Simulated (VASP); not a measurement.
TaS2, 3 atoms in the cell. Symmetry: R-3m, No. 166, trigonal system. Conventional cell: a = 3.320 Å, b = 3.320 Å, c = 18.290 Å, α = 90.00°, β = 90.00°, γ = 120.00°. Ta (site symmetry -3m) is surrounded by 6 S at 2.45 Å. S (site symmetry 3m) is surrounded by 3 Ta at 2.45 Å. Measurements of this composition are mostly on another form, of space group No. 194.

```yaml
Program: VASP 6.6.1
Task: electric field gradients
Functional: PBE
Potentials_or_basis: VASP PAW PBE potentials, release 64 (Ta_pv, S)
Cutoff: 520 eV
k_mesh: 9 × 9 × 9
Occupations: fermi-dirac, width 0.03 eV
Spin: no spin polarisation
Dipole_correction: no
Further_INCAR_settings: ALGO = Normal; EDIFF = 1e-08; NBANDS = 18
```

Potentials or basis: VASP PAW PBE potentials, release 64 (Ta_pv, S).

The run is started by

```bash
$ cat potpaw_PBE.64/Ta_pv/POTCAR potpaw_PBE.64/S/POTCAR > POTCAR
$ mpirun -np 1 vasp_std > vasp.out
```

Hardware: 1 thread of Intel(R) Xeon(R) 6975P-C (Granite Rapids), with other jobs on the host.

Question: How long does it take, and how much memory?

Answer: Wall time 100 s on 1 thread of Intel(R) Xeon(R) 6975P-C (Granite Rapids), on a shared host, peak memory 0.35 GiB. Counts: scf iterations 18, k points 85.
